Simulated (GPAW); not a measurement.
The system is SnSe2.

```
Sn Se
1.0
     3.81100    0.00000    0.00000
    -1.90550    3.30042    0.00000
     0.00000    0.00000    6.13600
Sn Se
1 2
Direct
  0.00000 0.00000 0.00000
  0.66667 0.33333 0.75100
  0.33333 0.66667 0.24900
```

* Program: GPAW 26.7.0
* Task: relaxation of cell and atoms
* Functional: WC
* Potentials or basis: PAW data sets generated in the run's folder for this functional
* Cutoff: 600 eV
* Basis: pw
* k mesh: 6 × 6 × 3
* Occupations: fermi-dirac, width 0.05 eV
* Spin: no spin polarisation

At the start: pressure 2.6 GPa; volume 25.73 Å³/atom.

Task: Where does the relaxation end?

Result: Over 23 steps the energy falls by 11.4 meV/atom and the volume is 26.17 Å³/atom (+1.7 %); space group P-3m1 (No. 164, to 0.05 Å).

Step by step:
| step | energy change (eV) | largest force (eV/Å) | pressure (GPa) | volume (Å³) |
| --- | --- | --- | --- | --- |
| 1 | 0.0000 | 0.5819 | 2.57 | 77.18 |
| 2 | -0.0112 | 0.4758 | 2.02 | 77.50 |
| 3 | -0.0257 | 0.2884 | 1.08 | 78.07 |
| 4 | -0.0334 | 0.0604 | -0.02 | 78.78 |
| 5 | -0.0301 | 0.1591 | -1.02 | 79.42 |
| 6 | -0.0304 | 0.1519 | -0.98 | 79.38 |
| 7 | -0.0310 | 0.1376 | -0.90 | 79.32 |
| 8 | -0.0318 | 0.1169 | -0.79 | 79.22 |
| 9 | -0.0327 | 0.0906 | -0.64 | 79.10 |
| 10 | -0.0334 | 0.0597 | -0.47 | 78.96 |
| 11 | -0.0339 | 0.0257 | -0.28 | 78.80 |
| 12 | -0.0342 | 0.0097 | -0.08 | 78.63 |
| 13 | -0.0340 | 0.0444 | 0.13 | 78.45 |
| 14 | -0.0340 | 0.0438 | 0.13 | 78.45 |
| 15 | -0.0341 | 0.0428 | 0.13 | 78.45 |
| 16 | -0.0341 | 0.0412 | 0.12 | 78.46 |
| 17 | -0.0341 | 0.0392 | 0.11 | 78.46 |
| 18 | -0.0341 | 0.0367 | 0.10 | 78.47 |
| 19 | -0.0341 | 0.0338 | 0.09 | 78.48 |
| 20 | -0.0341 | 0.0305 | 0.07 | 78.48 |
| 21 | -0.0342 | 0.0264 | 0.06 | 78.49 |
| 22 | -0.0342 | 0.0216 | 0.04 | 78.50 |
| 23 | -0.0342 | 0.0158 | 0.01 | 78.52 |

Final structure:
```xyz
3
Lattice="3.8217 0.0000 0.0000 -1.9108 3.3097 0.0000 0.0000 0.0000 6.2075" Properties=species:S:1:pos:R:3 pbc="T T T"
Sn    0.0000    0.0000    0.0000
Se    1.9108    1.1032    4.6261
Se    0.0000    2.2065    1.5815
```

Caveat: the real-space grid changes only in steps as the cell moves; this functional lacks dispersion, which binds the layers, so the pressure and a relaxed spacing across them are unreliable.

The WC cell relaxation behind this (3 atoms in its input) took 4.2 min (wall time) on one thread of AMD EPYC 9R14 (Zen 4). The host was shared with other jobs, which can slow a run.
